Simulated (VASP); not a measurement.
# Nb2N (P-3m1) in VASP: further runs

One crystal, Nb2N, is run at these levels: PBE; tasks: single point, relaxation of cell and atoms.

All numbers are computed with VASP 6.6.1; they aren't measurements. Logs are shortened: lines on timing, memory, paths and dates and some standing lists are left out, and cuts for length are marked.

## (1) The crystal as given

Symmetry: P-3m1, No. 164, trigonal system. Conventional cell: a = 3.141 Å, b = 3.141 Å, c = 4.846 Å, α = 90.00°, β = 90.00°, γ = 120.00°. Nb (site symmetry 3m) has 3 N at 2.17 Å as nearest neighbours. N (site symmetry -3m) has 6 Nb at 2.17 Å as nearest neighbours.

The cell comes from a database or a generator and needn't be the stable form of this composition.

## (2) Single point, PBE

Input file INCAR:

```
SYSTEM = Nb2N
PREC = Accurate ; ENCUT = 520
EDIFF = 1E-7 ; ISMEAR = 0
SIGMA = 0.1 ; LREAL = .FALSE.
LASPH = .TRUE. ; NELM = 100
ALGO = Fast ; ISIF = 2
LWAVE = .FALSE. ; LCHARG = .TRUE.
GGA = PE ; LELF = .TRUE.
LVHAR = .TRUE. ; NBANDS = 22
```

Input file KPOINTS:

```
Automatic mesh
0
G
  15 15 10
  0 0 0
```

Input file POSCAR:

```
Nb2N
1.0
    3.1411976733      0.0000000000      0.0000000000
   -1.5705988366      2.7203569834      0.0000000000
    0.0000000000      0.0000000000      4.8459821901
Nb N
2 1
Direct
    0.6666666667      0.3333333333      0.2533830548
    0.3333333333      0.6666666667      0.7466169452
    0.0000000000      0.0000000000      0.5000000000
```

Potentials or basis: VASP PAW PBE potentials, release 64 (Nb_sv, N).

Started as:

```bash
cat potpaw_PBE.64/Nb_sv/POTCAR potpaw_PBE.64/N/POTCAR > POTCAR
mpirun -np 1 vasp_std > vasp.out
```

OUTCAR:

```text
SYSTEM = Nb2N
   PREC = Accurate
   ENCUT = 520
   EDIFF = 1E-7
   ISMEAR = 0
   LREAL = .FALSE.
   LASPH = .TRUE.
   NELM = 100
   ISIF = 2
   GGA = PE

 ion  position               nearest neighbor table
   1  0.667  0.333  0.253-   3 2.17   3 2.17   3 2.17   2 3.00   2 3.00   2 3.00
   2  0.333  0.667  0.747-   3 2.17   3 2.17   3 2.17   1 3.00   1 3.00   1 3.00
   3  0.000  0.000  0.500-   1 2.17   2 2.17   2 2.17   1 2.17   1 2.17   2 2.17

  LATTYP: Found a hexagonal cell.
 ALAT       =     3.1411976733
 C/A-ratio  =     1.5427179993

  Lattice vectors:

 A1 = (   3.1411976733,   0.0000000000,   0.0000000000)
 A2 = (  -1.5705988366,   2.7203569834,   0.0000000000)
 A3 = (   0.0000000000,   0.0000000000,   4.8459821901)

Analysis of symmetry for initial positions (statically):
=====================================================================
 Subroutine PRICEL returns:
 Original cell was already a primitive cell.

 Routine SETGRP: Setting up the symmetry group for a
 hexagonal supercell.

 Subroutine GETGRP returns: Found 12 space group operations
 (whereof 12 operations were pure point group operations)
 out of a pool of 24 trial point group operations.

The static configuration has the point symmetry D_3d.

Analysis of symmetry for dynamics (positions and initial velocities):
=====================================================================
 Subroutine PRICEL returns:
 Original cell was already a primitive cell.

 Routine SETGRP: Setting up the symmetry group for a
 hexagonal supercell.

 Subroutine GETGRP returns: Found 12 space group operations
 (whereof 12 operations were pure point group operations)
 out of a pool of 24 trial point group operations.

The dynamic configuration has the point symmetry D_3d.

 Subroutine INISYM returns: Found 12 space group operations
 (whereof 12 operations are pure point group operations),
 and found     1 'primitive' translations

----------------------------------------------------------------------------------------

                                     Primitive cell

  volume of cell :      41.4098

  direct lattice vectors                    reciprocal lattice vectors
     3.141197673  0.000000000  0.000000000     0.318349911  0.183799407  0.000000000
    -1.570598837  2.720356983  0.000000000     0.000000000  0.367598814  0.000000000
     0.000000000  0.000000000  4.845982190     0.000000000  0.000000000  0.206356516

  length of vectors
[... 79 lines left out ...]
   LNONCOLLINEAR =      F non collinear calculations
   LSORBIT =      F    spin-orbit coupling
   LASPH  =      T    aspherical Exc in radial PAW
   ENCUT  =  520.0 eV  38.22 Ry    6.18 a.u.   5.84  5.84  9.01*2*pi/ulx,y,z
   NELM   =    100;   NELMIN=  2; NELMDL= -5     # of ELM steps
   EDIFF  = 0.1E-06   stopping-criterion for ELM
   LREAL  =      F    real-space projection
   EDIFFG = 0.1E-05   stopping-criterion for IOM
   NSW    =      0    number of steps for IOM
   IBRION =     -1    ionic relax: 0-MD 1-quasi-New 2-CG
   NFREE  =      0    steps in history (QN), initial steepest desc. (CG)
   ISIF   =      2    stress and relaxation
   ISYM   =      2    0-nonsym 1-usesym 2-fastsym
   POTIM  = 0.5000    time-step for ionic-motion
   TEBEG  =    0.0;   TEEND  =   0.0 temperature during run
   PSTRESS=    0.0 pullay stress
   NELECT =      31.0000    total number of electrons
   NUPDOWN=      -1.0000    fix difference up-down
   EMIN   =  10.00;   EMAX   =-10.00  energy-range for DOS
   EFERMI =   0.00;   METHOD = LEGACY
   ISMEAR =     0;   SIGMA  =   0.10  broadening in eV -4-tet -1-fermi 0-gaus
   EFERMI_NEDOS =   21; number of points for ismear=-14 and -15
   IALGO  =     68    algorithm
   IMIX   =      4    mixing-type and parameters
     AMIX     =   0.40;   BMIX     =  1.00
     AMIX_MAG =   1.60;   BMIX_MAG =  1.00
  volume/ion in A,a.u.               =      13.80        93.15
  Fermi-wavevector in a.u.,A,eV,Ry     =   1.486487  2.809053 30.064020  2.209643
  Thomas-Fermi vector in A             =   2.599767
   LORBIT       =      0    0 simple, 1 ext, 2 COOP (PROOUT), +10 PAW based schemes
   GGA     = PE    functional components
   LHFCALC =     F    Hartree Fock is set to
   AEXX    =    0.0000 exact exchange contribution
   IVDW    =     0    specifies the selected vdW correction
   LEPSILON=     F    determine dielectric tensor
   LRPA    =     F    only Hartree local field effects (RPA)
 non-spin polarized calculation
 RMM-DIIS sequential band-by-band and
 Gauss-broadening in eV      SIGMA  =   0.10
  energy-cutoff  :      520.00
  volume of cell :       41.41
 maximum number of plane-waves:      1130
   NGX = 11   NGY = 11   NGZ = 19

 number of electron      30.9999999 magnetization

 Free energy of the ion-electron system (eV)
  ---------------------------------------------------
  ext. energy  EPLUGINS =         0.00000000
  ---------------------------------------------------
  free energy    TOTEN  =       -31.24942915 eV

  energy without entropy =      -31.24320709  energy(sigma->0) =      -31.24631812

 E-fermi :  11.9058     XC(G=0): -12.6732

 val. band max:       11.9031407556   @ k =   0.2000   0.0667   0.1000
 cond. band min:      11.9160268898   @ k =   0.1333  -0.0000   0.1000
 fundamental gap:      0.0128861342
 Fermi energy:        11.9057558600

 k-point     1 :       0.0000    0.0000    0.0000
  band No.  band energies     occupation
      1     -43.6502      2.00000
      2     -43.4759      2.00000
      3     -20.2550      2.00000
      4     -19.4269      2.00000
      5     -19.4269      2.00000
      6     -19.2831      2.00000
[... 589 lines left out ...]
     21      15.4243      0.00000
     22      17.0616      0.00000

 [... further k-points ...]
[... 5 lines left out ...]
  --------------------------------------------------------------------------------------
  -------------------------------------------------------------------------------------
  Total       -0.0978178     -0.0978178     -0.1457390     -0.0000000      0.0000000      0.0000000
  in kB       -3.7846498     -3.7846498     -5.6387570     -0.0000000      0.0000000      0.0000000
  external PRESSURE =      -4.4026855 kB  Pullay stress =       0.0000000 kB

 VOLUME and BASIS-vectors are now :
 -----------------------------------------------------------------------------
  energy-cutoff  :      520.00
  volume of cell :       41.41
      direct lattice vectors                 reciprocal lattice vectors
     3.141197673  0.000000000  0.000000000     0.318349911  0.183799407  0.000000000
    -1.570598837  2.720356983  0.000000000     0.000000000  0.367598814  0.000000000
     0.000000000  0.000000000  4.845982190     0.000000000  0.000000000  0.206356516

 POSITION                                       TOTAL-FORCE (eV/Angst)
 -----------------------------------------------------------------------------------
      1.57060      0.90679      1.22789         0.000000     -0.000000     -0.005172
     -0.00000      1.81357      3.61809        -0.000000      0.000000      0.005172
      0.00000      0.00000      2.42299         0.000000      0.000000      0.000000
 -----------------------------------------------------------------------------------
    total drift:                                0.000000     -0.000000      0.000000

  FREE ENERGIE OF THE ION-ELECTRON SYSTEM (eV)
  ---------------------------------------------------
  free  energy   TOTEN  =       -31.2494291458 eV

  energy  without entropy=      -31.2432070876  energy(sigma->0) =      -31.24631812
```

OSZICAR:

```text
N       E                     dE             d eps       ncg     rms          rms(c)
DAV:   1     0.358154413130E+03    0.35815E+03   -0.17129E+04 10480   0.146E+03
DAV:   2    -0.336006219887E+01   -0.36151E+03   -0.34661E+03 11800   0.580E+02
[... 32 lines left out ...]
RMM:  35    -0.312494305991E+02   -0.64671E-06   -0.25486E-06 13643   0.708E-03    0.292E-02
RMM:  36    -0.312494292916E+02    0.13076E-05   -0.25233E-06 17094   0.127E-02    0.204E-02
RMM:  37    -0.312494290473E+02    0.24430E-06   -0.17281E-06 14566   0.100E-02    0.167E-02
RMM:  38    -0.312494293068E+02   -0.25956E-06   -0.86747E-07 11987   0.611E-03    0.179E-02
RMM:  39    -0.312494291487E+02    0.15817E-06   -0.76225E-07 12984   0.773E-03    0.147E-02
RMM:  40    -0.312494291458E+02    0.28326E-08   -0.70815E-07 13731   0.742E-03
   1 F= -.31249429E+02 E0= -.31246318E+02  d E =-.622206E-02
```

stdout:

```text
POSCAR found type information on POSCAR NbN
 POSCAR found :  2 types and       3 ions
 scaLAPACK will be used
 LDA part: xc-table for (Slater+PW92), standard interpolation
 POSCAR, INCAR and KPOINTS ok, starting setup
 FFT: planning ... GRIDC
 FFT: planning ... GRID_SOFT
 FFT: planning ... GRID
[... 48 lines left out ...]
WARNING in EDDRMM: call to ZHEGV failed, returncode =   6  3     15
 num prob  num prob WARNING in EDDRMM: call to ZHEGV failed, returncode =   6  3     14
 num prob WARNING in EDDRMM: call to ZHEGV failed, returncode =   8  4     16
WARNING in EDDRMM: call to ZHEGV failed, returncode =   6  3     16
WARNING in EDDRMM: call to ZHEGV failed, returncode =   6  3     14
WARNING in EDDRMM: call to ZHEGV failed, returncode =   6  3     15
 num prob WARNING in EDDRMM: call to ZHEGV failed, returncode =   8  4     16
 num prob  num prob  num prob  num prob  num prob  num prob
```

It took 4.1 min on 1 thread of Intel Xeon 6975P-C (Granite Rapids), shared host; peak memory 0.3 GiB.

What came out:

- Free energy: -31.2494 eV
- Pressure: -0.4 GPa
- Largest force: 0.005 eV/Å
- Band gap on the k mesh: none (metal or under the smearing width)

Forces in eV/Å, atoms in the order of the input:
```
Nb   0.000  0.000 -0.005
Nb   0.000  0.000  0.005
N    0.000  0.000  0.000
```

Stress tensor (GPa, compression positive):
```
-0.38  0.00  0.00
 0.00 -0.38  0.00
 0.00  0.00 -0.56
```

Levels at points of the mesh, in eV from the Fermi level:
```csv
k point,band 12,band 13,band 14,band 15,band 16,band 17,band 18,band 19
"(0.00, 0.00, 0.00)",-5.83,-3.32,-0.44,-0.35,-0.35,0.09,0.09,0.67
"(0.00, 0.00, 0.50)",-5.98,-1.96,-1.83,-1.11,-1.11,1.75,1.75,1.88
```

## (3) Relaxation of cell and atoms, PBE

This run uses another cell than the first one, of 13.98 Å³/atom, 1.013 times its volume.

Input file INCAR:

```
ALGO = Fast ; EDIFF = 1E-6
EDIFFG = -0.005 ; ENCUT = 600
GGA = PE ; IBRION = 2
ISIF = 3 ; ISMEAR = 0
LASPH = T ; LCHARG = F
LREAL = F ; LWAVE = F
NELM = 100 ; NSW = 100
PREC = Accurate ; SIGMA = 0.1
```

Input file KPOINTS:

```
k-points
0
Gamma
  15 15 10
```

Input file POSCAR:

```
Nb2N
1.0
    3.1574200603      0.0000000000      0.0000000000
   -1.5787100301      2.7344059826      0.0000000000
    0.0000000000      0.0000000000      4.8566930000
Nb N
2 1
Direct
    0.6666666700      0.3333333300      0.2524200000
    0.3333333300      0.6666666700      0.7475800000
    0.0000000000      0.0000000000      0.5000000000
```

Potentials or basis: VASP PAW PBE potentials, release 64 (Nb_sv, N).

Started as:

```bash
cat potpaw_PBE.64/Nb_sv/POTCAR potpaw_PBE.64/N/POTCAR > POTCAR
mpirun -np 1 vasp_std > vasp.out
```

Run time: 15 min. Hardware: 1 thread of Intel Xeon 6975P-C (Granite Rapids), shared host; peak memory 0.37 GiB.

The run converged. Its results:

| Quantity | Value |
| --- | --- |
| Free energy | -31.2786 eV |
| Relaxed volume | 13.77 Å³/atom |
| Relaxed cell | a = 3.139 Å, b = 3.139 Å, c = 4.842 Å, α = 90.00°, β = 90.00°, γ = 120.00° |
| Space group after relaxing (to 0.05 Å) | P-3m1 (No. 164) |
| Energy gained by relaxing | 2.9 meV/atom |
| Ionic steps | 5 |
| Pressure after relaxing | 0.0 GPa |
| Band gap on the k mesh | none (metal or under the smearing width) |

Forces in eV/Å, atoms in the order of the input:
```
Nb   0.000  0.000 -0.002
Nb   0.000  0.000  0.002
N    0.000  0.000  0.000
```

The path:
| step | energy change (eV) | largest force (eV/Å) | pressure (GPa) | volume (Å³) |
| --- | --- | --- | --- | --- |
| 1 | 0.0000 | 0.2207 | -3.89 | 41.93 |
| 2 | 0.0504 | 0.4723 | 10.13 | 39.90 |
| 3 | 0.0051 | 0.0826 | -1.06 | 41.46 |
| 4 | -0.0087 | 0.0267 | 0.07 | 41.29 |
| 5 | -0.0088 | 0.0022 | 0.00 | 41.32 |

Final structure:
```cif
data_structure
_symmetry_space_group_name_H-M 'P 1'
_symmetry_Int_Tables_number 1
_cell_length_a 3.1389
_cell_length_b 3.1389
_cell_length_c 4.8421
_cell_angle_alpha 90.000
_cell_angle_beta 90.000
_cell_angle_gamma 120.000
_cell_volume 41.32
loop_
_atom_site_label
_atom_site_type_symbol
_atom_site_fract_x
_atom_site_fract_y
_atom_site_fract_z
_atom_site_occupancy
Nb1 Nb 0.66667 0.33333 0.25332 1
Nb2 Nb 0.33333 0.66667 0.74668 1
N1 N 0.00000 0.00000 0.50000 1
```

Levels at points of the mesh, in eV from the Fermi level:
| k point | band 11 | band 12 | band 13 | band 14 | band 15 | band 16 | band 17 | band 18 | band 19 |
| --- | --- | --- | --- | --- | --- | --- | --- | --- | --- |
| (0.00, 0.00, 0.00) | -5.83 | -5.83 | -3.30 | -0.43 | -0.34 | -0.34 | 0.10 | 0.10 | 0.68 |
| (0.00, 0.00, 0.50) | -5.98 | -5.98 | -1.96 | -1.82 | -1.11 | -1.11 | 1.77 | 1.78 | 1.89 |

## (4) Single point, PBE

This run uses another cell than the first one, of 13.98 Å³/atom, 1.013 times its volume.

Input file INCAR:

```
SYSTEM = Nb2N
ALGO = Fast
EDIFF = 1E-6
ENCUT = 520
GGA = PE
ISIF = 2
ISMEAR = 0
LASPH = .TRUE.
LCHARG = .FALSE.
LREAL = .FALSE.
LWAVE = .FALSE.
NBANDS = 22
NELM = 100
PREC = Accurate
SIGMA = 0.1
```

Input file KPOINTS:

```
k-points
0
G
  6 6 4
  0 0 0
```

POSCAR is that of step 3.

Started as:

```bash
cat potpaw_PBE.64/Nb_sv/POTCAR potpaw_PBE.64/N/POTCAR > POTCAR
mpirun -np 1 vasp_std > vasp.out
```

Wall time 20 s (1 thread of Intel Xeon 6975P-C (Granite Rapids), shared host); peak memory 0.16 GiB.

It converged, with:

- Free energy: -31.2679 eV
- Pressure: -3.7 GPa
- Largest force: 0.337 eV/Å
- Band gap on the k mesh: none (metal or under the smearing width)

Forces on the atoms (eV/Å):
```
Nb   0.000  0.000  0.337
Nb   0.000  0.000 -0.337
N    0.000  0.000  0.000
```

Stress tensor (GPa, compression positive):
```
-3.93  0.00  0.00
 0.00 -3.93  0.00
 0.00  0.00 -3.30
```

Levels at points of the mesh, in eV from the Fermi level:
| k point | band 13 | band 14 | band 15 | band 16 | band 17 | band 18 |
| --- | --- | --- | --- | --- | --- | --- |
| (0.00, 0.00, 0.00) | -3.35 | -0.45 | -0.36 | -0.36 | 0.04 | 0.04 |
| (0.50, 0.00, 0.00) | -3.95 | -2.04 | -0.93 | 1.54 | 1.88 | 3.03 |
| (0.00, 0.00, 0.50) | -1.98 | -1.82 | -1.13 | -1.13 | 1.71 | 1.71 |
| (0.50, 0.00, 0.50) | -2.86 | -1.57 | -1.34 | 0.27 | 0.66 | 2.36 |

Caveat: the k mesh is coarse (spacing up to 0.38 Å⁻¹), so the values aren't converged.

## (5) Overview

| task | cell | k mesh | cutoff (eV) | mesh quality | gap on the mesh (eV) | pressure (GPa) | largest force (eV/Å) |
| --- | --- | --- | --- | --- | --- | --- | --- |
| single point | P-3m1, 13.8 Å³/atom | 15 × 15 × 10 | 520 | not flagged | none | -0.4 | 0.01 |
| relaxation of cell and atoms | relaxed | 15 × 15 × 10 | 600 | not flagged | none | 0.0 | - |
| single point | P-3m1, 13.98 Å³/atom | 6 × 6 × 4 | 520 | coarse | none | -3.7 | 0.34 |

Alike in all rows: level PBE; potentials or basis VASP PAW PBE potentials, release 64 (Nb_sv, N); no spin polarisation; smearing gaussian 0.1 eV.

Caveats: some runs use coarse meshes.

Absolute energies hang on the potentials; compare differences alone.
